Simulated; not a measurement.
# NbN: stress in a strained cell

NbN is deformed so: equal xx and yy strain of +2 %. What stress and forces result, by LAPW, PAW and all-electron datasets made for the crystal?

Program: an electronic-structure code. Level of theory: DFT LDA, scalar-relativistic. These are calculated values, not measurements.

**1. The starting structure**

It takes space group P6_3/mmc (No. 194, hexagonal). Conventional cell: a = 2.967 Å, b = 2.967 Å, c = 5.538 Å, α = 90.00°, β = 90.00°, γ = 120.00°. Nb (site symmetry -6m2) is surrounded by 6 N at 2.20 Å. N (site symmetry -3m) has 6 Nb at 2.20 Å in its first shell of neighbours.

Coordinates:

```
CELL_PARAMETERS angstrom
2.96700 0.00000 0.00000
-1.48350 2.56950 0.00000
0.00000 0.00000 5.53800
ATOMIC_POSITIONS crystal
Nb 0.33333 0.66667 0.25000
Nb 0.66667 0.33333 0.75000
N 0.00000 0.00000 0.00000
N 0.00000 0.00000 0.50000
```

Atoms are numbered in the order of the input: Nb1, Nb2, N3, N4.

**2. After the deformation**

Space group P6_3/mmc before, P6_3/mmc after.

**3. LAPW, all electrons**

input.yaml

```yaml
crystal:
  lattice:
    - [3.0263411602, 0.0, 0.0]
    - [-1.5131705802, 2.6208883253, 0.0]
    - [0.0, 0.0, 5.538]
  atoms:
    - { symbol: Nb, position: [0.3333333333, 0.6666666667, 0.25] }
    - { symbol: Nb, position: [0.6666666667, 0.3333333333, 0.75] }
    - { symbol: "N", position: [0.0, 0.0, 0.0] }
    - { symbol: "N", position: [0.0, 0.0, 0.5] }
kpoints:
  mp_grid: { grid: [13, 13, 6] }
  band_path:
    path:
      - [0.0, 0.0, 0.0]
      - [0.5, 0.0, 0.0]
      - [0.3333333333, 0.3333333333, 0.0]
      - [0.0, 0.0, 0.0]
      - [0.0, 0.0, 0.5]
      - [0.5, 0.0, 0.5]
      - [0.3333333333, 0.3333333333, 0.5]
      - [0.0, 0.0, 0.5]
      - [0.5, 0.0, 0.5]
    npoints: 5
scf:
  occupations: { method: fermi_dirac, width: 0.03 }
hamiltonian:
  xc: lda
  pseudopotentials: { kind: all_electron, lapw: { basis_error: 0.0005 } }
output:
  forces: true
  stress: true
  eigenvalues: true
```

Started as:

```console
dft run input.yaml --threads 1 --pin off --max-ram 4096MiB --backend cpu --events-out ev --progress --plain --runs-dir out
```

Log, cut to the lines that bear on the results:

```text
LAPW: plane waves up to 9.288 Å⁻¹, error target 5.0e-4 eV per atom; small_component_spin mean_spin; N in spheres of 1.016 Å, 7 of its electrons in bands, Dirac shells []; Nb in spheres of 1.213 Å, 31 of its electrons in bands, Dirac shells []
[...]
Pseudopotentials: kind: all_electron
Pseudopotential: Nb, LAPW, valence charge 31, Koelling and Harmon's equation, gaussian nucleus
Pseudopotential: N, LAPW, valence charge 7, Koelling and Harmon's equation, gaussian nucleus
Functional definition: SPW92
[...]
Crystal: 4 atoms, lattice volume = 43.926 Å³
Basis set: ecut = 328.6779535924433 eV, 587 PW (Γ), exchange–correlation at level 2
Bands: 46, of which v1, the nominal top of the filled ones, is band 38 counted from 1 (37 counted from 0)
Symmetry: 24 space group operations
Space group: P63/mmc (ITA 194), of the structure as read, at distance tolerance 3.5e-5 Å
k-points: 84 of 1014
[...]
SCF iter   1: F=—  HF=-210644.095073 eV  |F-HF|=—  |Δ(HF+E_count)|=         —  Δρ=1.57e-1  dr2=1.33e1  ethr=1.75e-2  ⟨swp⟩=2.0  Hψ=25506  notcnv=0
[...]
the basis was enlarged: its passes take 583.4 KiB over the memory plan, 1 of 1 planned eigensolver slots
[...]
SCF iter  10: F=-210637.724674 eV  HF=-210637.724674 eV  |F-HF|=8.44e-9  |Δ(HF+E_count)|=   1.69e-7  Δρ=5.55e-6  dr2=1.63e-8  ethr=4.51e-10  ⟨swp⟩=2.0  Hψ=11776  notcnv=0
[...]
NSCF: frozen V_eff on 41 k-points
SCF converged after 10 iterations
Free energy (F): -210637.724674 eV
[...]
E sigma→0 (E₀):  -210637.723006 eV
Entropy (-TS):   -0.003337 eV (-0.834 meV/atom)
Fermi energy:    20.993892 eV
[...]
--- Forces (eV/Å), atoms counted from 1 ---
  atom   1  Nb    -0.00000000     0.00000000     0.00000000
  atom   2  Nb     0.00000000    -0.00000000     0.00000000
  atom   3  N     -0.00000000    -0.00000000     0.00000000
  atom   4  N      0.00000000     0.00000000    -0.00000000
[...]
--- Stress (GPa, compression-positive) ---
      -23.422821       0.000000       0.000000
        0.000000     -23.422821       0.000000
        0.000000       0.000000     -15.802197
  P = ⅓ Tr σ = -20.8826 GPa (-208.826 kbar)
--- Band table (eV; the first three rows and the last of 84) ---
[...]
```

Run time: 74 s. Hardware: 1 thread of Arm Neoverse V2, shared host; peak memory 0.68 GiB.

This run gives: pressure -20.88 GPa; no gap.

**4. PAW on the default files**

input.yaml

```yaml
crystal:
  lattice:
    - [3.0263411602, 0.0, 0.0]
    - [-1.5131705802, 2.6208883253, 0.0]
    - [0.0, 0.0, 5.538]
  atoms:
    - { symbol: Nb, position: [0.3333333333, 0.6666666667, 0.25] }
    - { symbol: Nb, position: [0.6666666667, 0.3333333333, 0.75] }
    - { symbol: "N", position: [0.0, 0.0, 0.0] }
    - { symbol: "N", position: [0.0, 0.0, 0.5] }
kpoints:
  mp_grid: { grid: [13, 13, 6] }
scf:
  occupations: { method: fermi_dirac, width: 0.03 }
hamiltonian:
  xc: lda
  pseudopotentials: { kind: paw }
output:
  forces: true
  stress: true
  eigenvalues: true
  efg: { contact_densities: true }
```

Started as:

```console
dft run input.yaml --threads 1 --pin off --max-ram 4096MiB --backend cpu --events-out ev --progress --plain --runs-dir out
```

Log, cut to the lines that bear on the results:

```text
Nb: output.efg is read without spin–orbit coupling, which moves field gradients at and beside such atoms by some per cent and up to a factor of two; PAW files take it under magnetization.noncollinear and magnetization.spin_orbit
[...]
Pseudopotentials: kind: paw
Pseudopotential: Nb, paw, valence charge 13, recommended cutoff 420 eV (normal)
Pseudopotential: N, paw, valence charge 5, recommended cutoff 420 eV (normal)
[... 1 set-up line as earlier in the session ...]
[...]
Crystal: 4 atoms, lattice volume = 43.926 Å³
Basis set: ecut = 420 eV, 847 PW (Γ)
Bands: 22, of which v1, the nominal top of the filled ones, is band 18 counted from 1 (17 counted from 0)
[... 2 set-up lines as earlier in the session ...]
k-points: 84 of 1014
[...]
--- Stress (GPa, compression-positive) ---
      -23.477854       0.000000       0.000000
        0.000000     -23.477854       0.000000
        0.000000       0.000000     -15.801456
  P = ⅓ Tr σ = -20.9191 GPa (-209.191 kbar)
--- PAW observables at the nuclei: V_zz in 10²¹ V/m², potentials from the cell's mean, atoms counted from 1 ---
  atom   1  Nb V_zz =    +4.074682   η = 0.0000   by run symmetry: allowed
            electrostatic potential = -6144.741896 V   contact ρ = 538564.288308 e/Å³
  atom   2  Nb V_zz =    +4.074682   η = 0.0000   by run symmetry: allowed
            electrostatic potential = -6144.741896 V   contact ρ = 538564.288308 e/Å³
  atom   3  N  V_zz =    -1.039177   η = 0.0000   by run symmetry: allowed
            electrostatic potential = -524.967517 V   contact ρ = 1390.611553 e/Å³
  atom   4  N  V_zz =    -1.039177   η = 0.0000   by run symmetry: allowed
            electrostatic potential = -524.967517 V   contact ρ = 1390.611553 e/Å³
--- Band table (eV; the first three rows and the last of 84) ---
[... band rows left out ...]
[...]
```

It took 5 s on 1 thread of Arm Neoverse V2, shared host; peak memory 0.37 GiB.

In short: pressure -20.92 GPa; no gap; Vzz Nb1 4.07 (η = 0.00), N3 -1.04 (η = 0.00) (10²¹ V/m²).

**5. All-electron PAW on datasets made for the crystal**

input.yaml: that of step 4 with these lines changed.

```diff
@@ -16,3 +16,3 @@
   xc: lda
-  pseudopotentials: { kind: paw }
+  pseudopotentials: { kind: all_electron, datasets: crystal }
 output:
```

Started as:

```console
dft run input.yaml --threads 1 --pin off --max-ram 4096MiB --backend cpu --events-out ev --progress --plain --runs-dir out
```

Log, cut to the lines that bear on the results:

```text
[...]
band count auto-derived: 29 (N_el = 36.0; filled up to band 18; 22 by the electrons, moments and atoms)
Nb: output.efg is read without spin–orbit coupling, which moves field gradients at and beside such atoms by some per cent and up to a factor of two; PAW files take it under magnetization.noncollinear and magnetization.spin_orbit
[...]
[... 1 set-up line as earlier in the session ...]
Pseudopotential: Nb, paw, valence charge 13, recommended cutoff 340 eV (normal), Koelling and Harmon's equation, gaussian nucleus
Pseudopotential: N, paw, valence charge 5, recommended cutoff 340 eV (normal), Koelling and Harmon's equation, gaussian nucleus
[... 1 set-up line as earlier in the session ...]
[...]
Crystal: 4 atoms, lattice volume = 43.926 Å³
Basis set: ecut = 340 eV, 647 PW (Γ)
Bands: 29, of which v1, the nominal top of the filled ones, is band 18 counted from 1 (17 counted from 0)
[... 1 set-up line as earlier in the session ...]
[...]
--- Stress (GPa, compression-positive) ---
      -23.422971       0.000000       0.000000
        0.000000     -23.422971       0.000000
        0.000000       0.000000     -15.802588
  P = ⅓ Tr σ = -20.8828 GPa (-208.828 kbar)
--- PAW observables at the nuclei: V_zz in 10²¹ V/m², potentials from the cell's mean, atoms counted from 1 ---
  atom   1  Nb V_zz =    +4.158454   η = 0.0000   by run symmetry: allowed
            electrostatic potential = -6140.697361 V   contact ρ = 538613.194812 e/Å³
  atom   2  Nb V_zz =    +4.158454   η = 0.0000   by run symmetry: allowed
            electrostatic potential = -6140.697361 V   contact ρ = 538613.194812 e/Å³
  atom   3  N  V_zz =    -1.027602   η = 0.0000   by run symmetry: allowed
            electrostatic potential = -522.916989 V   contact ρ = 1390.866313 e/Å³
  atom   4  N  V_zz =    -1.027602   η = 0.0000   by run symmetry: allowed
            electrostatic potential = -522.916989 V   contact ρ = 1390.866313 e/Å³
--- Band table (eV; the first three rows and the last of 84) ---
[... band rows left out ...]
[...]
```

Run time: 22 s. Hardware: 1 thread of Arm Neoverse V2, shared host; peak memory 0.7 GiB.

Read from it: pressure -20.88 GPa; no gap; Vzz Nb1 4.16 (η = 0.00), N3 -1.03 (η = 0.00) (10²¹ V/m²).

**6. Side by side**

Stress (GPa, compression positive):

| method | xx | yy | zz | yz | xz | xy |
| --- | --- | --- | --- | --- | --- | --- |
| LAPW | -23.42 | -23.42 | -15.80 | 0.00 | 0.00 | 0.00 |
| PAW | -23.48 | -23.48 | -15.80 | 0.00 | 0.00 | 0.00 |
| crystal datasets | -23.42 | -23.42 | -15.80 | 0.00 | 0.00 | 0.00 |

```
          method  pressure (GPa)  Vzz Nb1 (10²¹ V/m²)  Vzz N3 (10²¹ V/m²)  SCF cycles, by the record's count
            LAPW          -20.88                    –                   –                                 10
             PAW          -20.92                 4.07               -1.04                                  7
crystal datasets          -20.88                 4.16               -1.03                                  9
```

**7. Results**

```
                                 quantity                                                 value
                                 pressure  LAPW -20.88, PAW -20.92, crystal datasets -20.88 GPa
largest shear or deviatoric stress (LAPW)                                              5.08 GPa
```

The largest part of the stress beyond the pressure is 5.08 GPa in size, in the zz component; the atoms are carried along and not relaxed. No run of the undeformed cell stands beside it, so pressure and stress hold what the given cell had before the change, as far as its symmetry allows. PAW: stress within 0.06 GPa of LAPW. Crystal datasets: stress within 0.01 GPa of LAPW.
